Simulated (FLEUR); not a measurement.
# NbRu (C2/m) in FLEUR: a series of runs, part 2 of 2

FLEUR MaX-R8.1 (later development tree). The steps go on from the part before.

### 5 Equation of state, SCAN, 16.15 Å³/atom

Changes to inp.xml since step 4:

```diff
@@ -27,3 +27,3 @@
       <xi:include xmlns:xi="http://www.w3.org/2001/XInclude" href="sym.xml"> </xi:include>
-      <bulkLattice scale="0.9864848297">
+      <bulkLattice scale="1.0000000000">
          <bravaisMatrix>
```

Launch:

```console
$ inpgen -f crystal.txt -profile fastHighL
$ # inp.xml edited to the form shown
$ fleur_MPI
```

Run time: 2.3 min. Hardware: 1 thread of Intel Xeon 6975P-C (Granite Rapids), shared host; peak memory 0.11 GiB.

The run converged. Its results:

* Free energy: -227306.5290 eV
* Band gap on the k mesh: none (metal or under the smearing width)
* Valence electrons inside the program's atomic spheres: Ru 13.88; Nb 10.27 (radii Ru 2.27, Nb 2.27 bohr)

Caveat: the meta-GGA is that of a development version, with a GGA for the radial functions and cores and without core tails.

### 6 Equation of state, SCAN, 16.80 Å³/atom (volume scaled by 1.04)

Changes to inp.xml since step 5:

```diff
@@ -27,3 +27,3 @@
       <xi:include xmlns:xi="http://www.w3.org/2001/XInclude" href="sym.xml"> </xi:include>
-      <bulkLattice scale="1.0000000000">
+      <bulkLattice scale="1.0131594038">
          <bravaisMatrix>
```

Potentials or basis: all-electron, FLAPW.

Launch:

```console
$ inpgen -f crystal.txt -profile fastHighL
$ # inp.xml edited to the form shown
$ fleur_MPI
```

Run time: 2.7 min. Hardware: 1 thread of Intel Xeon 6975P-C (Granite Rapids), shared host; peak memory 0.12 GiB.

Results (log left out):

* Free energy: -227306.4326 eV
* Band gap on the k mesh: none (metal or under the smearing width)
* Valence electrons inside the program's atomic spheres: Ru 13.83; Nb 10.22 (radii Ru 2.27, Nb 2.27 bohr)

Caveat: the meta-GGA is that of a development version, with a GGA for the radial functions and cores and without core tails.

### 7 Equation of state, SCAN, 17.12 Å³/atom (volume scaled by 1.06)

Changes to inp.xml since step 6:

```diff
@@ -27,3 +27,3 @@
       <xi:include xmlns:xi="http://www.w3.org/2001/XInclude" href="sym.xml"> </xi:include>
-      <bulkLattice scale="1.0131594038">
+      <bulkLattice scale="1.0196128224">
          <bravaisMatrix>
```

Launch:

```console
$ inpgen -f crystal.txt -profile fastHighL
$ # inp.xml edited to the form shown
$ fleur_MPI
```

Run time: 3.2 min. Hardware: 1 thread of Intel Xeon 6975P-C (Granite Rapids), shared host; peak memory 0.13 GiB.

The run converged. Its results:

```yaml
Free_energy: -227306.3628 eV
Band_gap_on_the_k_mesh: none (metal or under the smearing width)
Valence_electrons_inside_the_program's_atomic_spheres: Ru 13.81; Nb 10.19 (radii Ru 2.27, Nb 2.27 bohr)
```

Caveat: the meta-GGA is that of a development version, with a GGA for the radial functions and cores and without core tails.

### 8 Equation of state, SCAN

This step only gathers the single runs of the series.

Results:

```yaml
Equilibrium_volume: 15.61 Å³/atom
Bulk_modulus_at_fixed_shape_and_positions: 249 GPa
```

Energy against volume, from the lowest point:
```csv
volume (Å³/atom),energy (meV/atom)
15.186,8.88
15.509,0.00
16.155,13.40
16.801,61.57
17.124,96.50
```

Caveat: the meta-GGA is that of a development version, with a GGA for the radial functions and cores and without core tails; the cell was scaled at fixed shape and fractional positions, which overstates the stiffness of a crystal with free parameters, most of all of layers and chains.
